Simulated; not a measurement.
Input and command of a plane-wave DFT calculation:

```yaml
crystal:
  lattice:
    - [4.2367701162, -0.0233935097, -0.0196774518]
    - [-0.0233935097, 4.2476118348, -0.0033402983]
    - [-0.0196774518, -0.0033402983, 4.1899770778]
  atoms:
    - { symbol: Zr, position: [-0.00407888, -0.0027061594, -0.0117779708] }
    - { symbol: Pb, position: [0.4967309174, 0.495429498, 0.4966740803] }
    - { symbol: O, position: [0.5069063528, 0.0139492987, 0.0145075541] }
    - { symbol: O, position: [0.0079374996, 0.0002814562, 0.5064608824] }
    - { symbol: O, position: [-0.0074958898, 0.4930459064, -0.0058645459] }
basis:
  ecutwfc: 420
kpoints:
  mp_grid: { grid: [6, 6, 6] }
hamiltonian:
  xc: pbesol
scf:
  occupations: { method: gaussian, width: 0.05 }
output:
  forces: true
  stress: true
  eigenvalues: true
```

```bash
dft run input.yaml --threads 2 --pin off --max-ram 5120MiB --backend cpu --events-out ev --progress --plain --runs-dir out
```

Processor: Arm Neoverse V2, 2 threads, on a host shared with other jobs.

Q: How long does it run, and how much memory does it take?

A: About 7.9 s on 2 threads of Arm Neoverse V2, on a shared host, peak memory 0.45 GiB. It solves 27 bands at 112 k points (the mesh reduced by symmetry) with about 1449 plane waves, in 6 SCF iterations.
